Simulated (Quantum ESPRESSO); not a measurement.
A calculation with Quantum ESPRESSO 7.5 of LaC2 (native input, structure typed inline):

pw.in

```
&CONTROL
  calculation = 'scf'
  prefix = 'pwscf'
  outdir = './tmp'
  pseudo_dir = './pseudo'
  tprnfor = .true.
  tstress = .true.
  disk_io = 'nowf'
/
&SYSTEM
  ibrav = 0
  nat = 3
  ntyp = 2
  ecutwfc = 55
  ecutrho = 440
  nbnd = 16
  occupations = 'smearing'
  smearing = 'fd'
  degauss = 0.00367493
/
&ELECTRONS
  conv_thr = 6d-10
  electron_maxstep = 120
  mixing_beta = 0.5
/
ATOMIC_SPECIES
La   138.9055 La.paw.z_11.atompaw.wentzcovitch.v1.2.upf
C     12.0110 C.pbe-n-kjpaw_psl.1.0.0.UPF
CELL_PARAMETERS angstrom
  -1.9670000000    1.9670000000    3.2860000000
   1.9670000000   -1.9670000000    3.2860000000
   1.9670000000    1.9670000000   -3.2860000000
ATOMIC_POSITIONS crystal
La     0.0000000000    0.0000000000    0.0000000000
C      0.5970000000    0.5970000000    0.0000000000
C      0.4030000000    0.4030000000    0.0000000000
K_POINTS automatic
10 10 10 0 0 0
```

Potentials or basis: SSSP 1.3 efficiency PBE.

The run is started by

```console
$ OMP_NUM_THREADS=1 pw.x -in pw.in > pw.out
```

Q: Write the same calculation in another form: ASE script, Cartesian positions.

A: As run:

run.py

```python
import numpy as np
from ase.calculators.espresso import Espresso, EspressoProfile
from ase.io import read

atoms = read('LaC2.xyz')

input_data = {
    'control': {'calculation': 'scf', 'prefix': 'pwscf', 'outdir': './tmp', 'tprnfor': True, 'tstress': True, 'disk_io': 'nowf'},
    'system': {'ecutwfc': 55.0, 'ecutrho': 440.0, 'nbnd': 16, 'occupations': 'smearing', 'smearing': 'fd', 'degauss': 0.00367493},
    'electrons': {'conv_thr': 6e-10, 'electron_maxstep': 120, 'mixing_beta': 0.5},
}
pseudopotentials = {'La': 'La.paw.z_11.atompaw.wentzcovitch.v1.2.upf', 'C': 'C.pbe-n-kjpaw_psl.1.0.0.UPF'}
profile = EspressoProfile(command='pw.x', pseudo_dir='pseudo')
dft = Espresso(profile=profile, input_data=input_data, pseudopotentials=pseudopotentials, kpts=(10, 10, 10), koffset=(0, 0, 0))
atoms.calc = dft

print(f'energy {atoms.get_potential_energy():.8f} eV')
print('forces (eV/A)')
print(np.round(atoms.get_forces(), 6))
print('stress (eV/A^3, Voigt)')
print(np.round(atoms.get_stress(), 8))
print(f'Fermi level {dft.get_fermi_level():.4f} eV')
```

File LaC2.xyz:

```xyz
3
Lattice="-1.9670000000 1.9670000000 3.2860000000 1.9670000000 -1.9670000000 3.2860000000 1.9670000000 1.9670000000 -3.2860000000" Properties=species:S:1:pos:R:3 pbc="T T T"
La     0.0000000000      0.0000000000      0.0000000000
C      0.0000000000      0.0000000000      3.9234840000
C      0.0000000000      0.0000000000      2.6485160000
```

Potentials or basis: SSSP 1.3 efficiency PBE.

Launch:

```bash
$ OMP_NUM_THREADS=1 python run.py
```

Both were run:

|  | native input, structure typed inline | ASE script, Cartesian positions |
| --- | --- | --- |
| Pressure | 2.5 GPa | 2.5 GPa |
| Largest force | 1.291 eV/Å | 1.291 eV/Å |
| Band gap on the k mesh | none (metal or under the smearing width) | none (metal or under the smearing width) |

Keys that steer only the numerical path or the files written may differ.

Caveat: forces of over 1 eV/Å show positions far from the minimum, so gaps and moduli don't describe the material at rest.

Time and hardware: of two timed runs behind this (PBE single point; inputs of 3 atoms), the shorter took 2.2 min of wall time and the longer 2.3 min, on one thread of Arm Neoverse V2. The hosts were shared, so the times are rough.
